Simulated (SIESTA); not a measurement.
A run of SIESTA 5.4.2 is set up as follows.

Contents of TePt.fdf:

```
SystemName                      TePt
SystemLabel                     TePt
NumberOfSpecies                 2
NumberOfAtoms                   4
%block ChemicalSpeciesLabel
  1  78 Pt
  2  52 Te
%endblock ChemicalSpeciesLabel

UseStructFile                   true

%block kgrid.MonkhorstPack
    8   0   0  0.0
    0   8   0  0.0
    0   0   8  0.0
%endblock kgrid.MonkhorstPack
XC.Functional                   GGA
XC.Authors                      PBE
PAO.BasisSize                   DZP
PAO.EnergyShift                 0.003 Ry
Mesh.Cutoff                     800 Ry
OccupationFunction              FD
ElectronicTemperature           0.05 eV
MaxSCFIterations                120
SCF.MustConverge                false
SCF.Mixer.Method                Pulay
SCF.Mixer.Weight                0.25
SCF.Mixer.History               8
SCF.DM.Tolerance                5.0e-05
SCF.H.Tolerance                 1.0e-03 eV
WriteForces                     true
Charge.Mulliken                 end
%block PAO.Basis
  Pt 5
  n=5 0 2
    2.732 0.000
  n=6 0 2
    7.326 0.000
  n=5 1 2
    3.260 0.000
  n=6 1 1
    7.326
  n=5 2 2
    5.692 0.000
  Te 4
  n=5 0 2
    5.635 0.000
  n=5 1 2
    7.297 0.000
  n=4 2 2
    3.260 0.000
  n=5 2 1
    7.297
%endblock PAO.Basis
```

TePt.STRUCT_IN

```
   1.9815661262     1.1440577364     6.6610334788
  -1.9815661262     1.1440577364     6.6610334788
   0.0000000000    -2.2881154728     6.6610334788
4
1  78    0.1296666667     0.1296666667     0.1296666667
1  78    0.8703333333     0.8703333333     0.8703333333
2  52    0.4020000000     0.4020000000     0.4020000000
2  52    0.5980000000     0.5980000000     0.5980000000
```

Potentials or basis: PseudoDojo 0.4 standard (PBE files), DZP (energy shift 0.003 Ry; two zetas on semicore shells).

Launch:

```sh
$ siesta TePt.fdf > TePt.out 2>&1
```

Q: What does it give for the band gap on the k mesh?

A: None (metal or under the smearing width).

Q: Estimate the largest force.

A: 0.911 eV/Å.

Stress tensor (GPa, compression positive):
```
9.02 0.00 0.00
0.00 9.02 0.00
0.00 0.00 6.59
```

Caveat: short orbitals over semicore shells can move pressures by several GPa; the basis of atomic orbitals isn't converged, which shifts pressures, moduli and gaps. The run has no spin-orbit coupling, so splittings on Pt, Te are missing.

A run of the PBE single point behind this (4 atoms in its input) needed 4.7 min of wall time on one thread of Arm Neoverse V1. The host was shared with other jobs.
